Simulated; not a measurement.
# BN: the effect of functional

Crystal: BN.

```
N B
1.0
     2.53680    0.00000    0.00000
    -1.26840    2.19693    0.00000
     0.00000    0.00000    4.19849
N B
2 2
Direct
  0.33333 0.66667 0.12528
  0.66667 0.33333 0.62528
  0.33333 0.66667 0.49972
  0.66667 0.33333 0.99972
```

Measurements of this composition are mostly on another form, of space group No. 194.

The cell isn't the ideal one: volume scaled by 0.98.

Alike in all runs:

| Quantity | Value |
| --- | --- |
| Program | unnamed code |
| Task | single point |
| Potentials or basis | all-electron LAPW, scalar-relativistic |
| Basis error allowed | 0.002 eV/atom |
| k mesh | 12 × 12 × 6 |
| Occupations | fermi-dirac, width 0.05 eV |
| Spin | no spin polarisation |

```csv
functional,cutoff,gap on the mesh (eV),pressure (GPa)
LDA,417 eV (chosen from the basis error),4.95,-6.2
PBEsol,415 eV (chosen from the basis error),?,?
r2SCAN,414 eV (chosen from the basis error),5.71,3.2
```

Problem. What does the run with functional PBEsol give?

Solution. gap on the mesh 4.94 eV; pressure 1.8 GPa.

A k mesh can miss the band edges.

Runs at the PBE level aren't shown here.

Wall time of the runs with 4 atoms in the input: PBEsol single point, 13 s; LDA single point, 13 s; r2SCAN single point, 13 s. They ran on 2 threads of Arm Neoverse V1. This isn't a like-for-like benchmark. The hosts were shared, and the program was a development build.
